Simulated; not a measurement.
## ³³S NMR of the central transition in Cs₂SnAu₂S₄

Cell: a COD entry, ions relaxed with PBE at fixed cell.

```cif
data_Cs2SnAu2S4
_symmetry_space_group_name_H-M 'Fddd:1'
_symmetry_Int_Tables_number 70
_cell_length_a 6.1430
_cell_length_b 14.2960
_cell_length_c 24.5780
_cell_angle_alpha 90.000
_cell_angle_beta 90.000
_cell_angle_gamma 90.000
loop_
_atom_site_label
_atom_site_type_symbol
_atom_site_symmetry_multiplicity
_atom_site_Wyckoff_symbol
_atom_site_fract_x
_atom_site_fract_y
_atom_site_fract_z
Cs Cs 16 g 0.2500 0.2500 0.4322
Sn Sn 8 a 0.0000 0.0000 0.0000
S S 32 h 0.2099 0.6033 0.4402
Au Au 16 g 0.7500 0.7500 0.8146
```

One atom of each set is listed; the run and its k-mesh use a cell of 18 atoms with edges of 14.22, 12.67, 7.78 Å.

The numbers come from a DFT calculation (PBE, plane waves and PAW, scalar-relativistic, 420 eV cutoff, Γ-centred 5×5×5 k-points, Fermi–Dirac smearing 0.02 eV).

³³S has I = 3/2 and Q = -69.40 mb (Pyykkö 2018); at 21.1 T its Larmor frequency is ν₀ = 69.0 MHz. Only the quadrupole interaction is simulated: positions count from each site's isotropic chemical shift, and shift anisotropy, dipolar and J coupling are left out.

Q: Simulate the second-order pattern (static powder, Gaussian broadening 90 kHz) of site S (1 Au at 2.32 Å, 1 Sn at 2.45 Å, angle 93°).

A: The calculation gives C_Q = 23.7 MHz and η = 0.55, so ν_Q = 11.9 MHz and the centre of gravity lies at -3251 ppm (-224 kHz).

offset (kHz), height and a bar:
```
  -1158.7          0 
  -1112.6          3 #
  -1066.5         15 #####
  -1020.4         32 ##########
   -974.2         40 ############
   -928.1         42 #############
   -882.0         44 #############
   -835.9         45 ##############
   -789.8         47 ##############
   -743.7         49 ###############
   -697.5         51 ###############
   -651.4         53 ################
   -605.3         56 #################
   -559.2         59 ##################
   -513.1         62 ###################
   -467.0         67 ####################
   -420.8         73 ######################
   -374.7         84 #########################
   -328.6         98 #############################
   -282.5        100 ##############################
   -236.4         89 ###########################
   -190.3         81 ########################
   -144.1         77 #######################
    -98.0         75 ######################
    -51.9         74 ######################
     -5.8         74 ######################
     40.3         70 #####################
     86.4         67 ####################
    132.6         73 ######################
    178.7         88 ###########################
    224.8        100 ##############################
    270.9         80 ########################
    317.0         55 ################
    363.1         45 ##############
    409.3         41 ############
    455.4         38 ###########
    501.5         30 #########
    547.6         14 ####
    593.7          3 #
    639.8          0
```

At S V_zz stands upright on the plane of its two bonds (within 3°).

With ν_Q/ν₀ up to 0.17, terms beyond second order are no longer negligible.

Without spin–orbit coupling the gradients at and beside Au can be off by some per cent, at some sites by more.

The run behind this (18 atoms in its input) took 4.6 min of wall time on one thread of Intel Xeon Platinum 8488C (Sapphire Rapids). Launch command: `dft run input.yaml --threads 1 --pin off --max-ram 3072MiB --backend cpu --events-out ev --progress --plain --runs-dir out`. The host was shared, so the time is rough. The program was a development build.
